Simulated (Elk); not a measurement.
**Cd: computed DOS**

Space group Fm-3m (No. 225). a = 4.436 Å, b = 4.436 Å, c = 4.436 Å, α = 90.00°, β = 90.00°, γ = 90.00°
| atom | site | symmetry | x | y | z |
| --- | --- | --- | --- | --- | --- |
| Cd | 4a | m-3m | 0.0000 | 0.0000 | 0.0000 |

The runs use the primitive cell with vectors (0.000, 2.218, 2.218), (2.218, 0.000, 2.218), (2.218, 2.218, 0.000) Å, to which the k mesh refers.

Structure from Materials Project entry mp-1096861 (possibly hypothetical), not relaxed further.

All numbers below come from DFT, PBE, all-electron APW+lo, Dirac cores, scalar-relativistic bands in Elk 11.2.3 with local patches.

Sampling and basis: a Γ-centred 13×13×13 k mesh, Fermi–Dirac smearing of 0.0272 eV, R·Kmax = 8 on the mean sphere radius, lmax = 10, no spin polarisation; no run of a second program bears this one out, and levels, gaps and moments can depend on Elk's basis and start.

States per eV and cell, averaged over 0.6 eV, from -5.5 to 3.5 eV, with energies (bin centres) from the Fermi level; empty bins are left out. The partial columns, the largest 4 alone, are parts inside the muffin-tin spheres by angular momentum, or the part between the spheres (interstitial), summed over atoms of an element.

| E (eV) | total | interstitial | Cd s | Cd p | Cd d |
| --- | --- | --- | --- | --- | --- |
| -5.3 | 0.20 | 0.09 | 0.07 | 0.02 | 0.02 |
| -4.8 | 0.22 | 0.10 | 0.07 | 0.03 | 0.02 |
| -4.2 | 0.24 | 0.11 | 0.07 | 0.04 | 0.02 |
| -3.6 | 0.26 | 0.12 | 0.07 | 0.05 | 0.02 |
| -3.0 | 0.29 | 0.13 | 0.08 | 0.06 | 0.02 |
| -2.4 | 0.33 | 0.15 | 0.08 | 0.07 | 0.02 |
| -1.9 | 0.32 | 0.15 | 0.07 | 0.07 | 0.02 |
| -1.3 | 0.31 | 0.14 | 0.07 | 0.07 | 0.02 |
| -0.7 | 0.34 | 0.15 | 0.08 | 0.08 | 0.03 |
| -0.1 | 0.37 | 0.16 | 0.09 | 0.08 | 0.03 |
| 0.5 | 0.31 | 0.14 | 0.07 | 0.07 | 0.03 |
| 1.0 | 0.30 | 0.14 | 0.06 | 0.08 | 0.03 |
| 1.6 | 0.41 | 0.18 | 0.09 | 0.10 | 0.03 |
| 2.2 | 0.44 | 0.19 | 0.12 | 0.10 | 0.04 |
| 2.8 | 0.36 | 0.16 | 0.08 | 0.09 | 0.03 |
| 3.3 | 0.43 | 0.19 | 0.09 | 0.11 | 0.04 |

**Question.** Where is the centre of the filled Cd d states between -15 eV and the top of the filled states?

**Answer.** -8.75 eV from the Fermi level.

Timing: the Elk run behind this needed 41 s of wall time on one thread of Arm Neoverse N1. The command was `OMP_NUM_THREADS=1 elk`. The host was shared with other jobs.
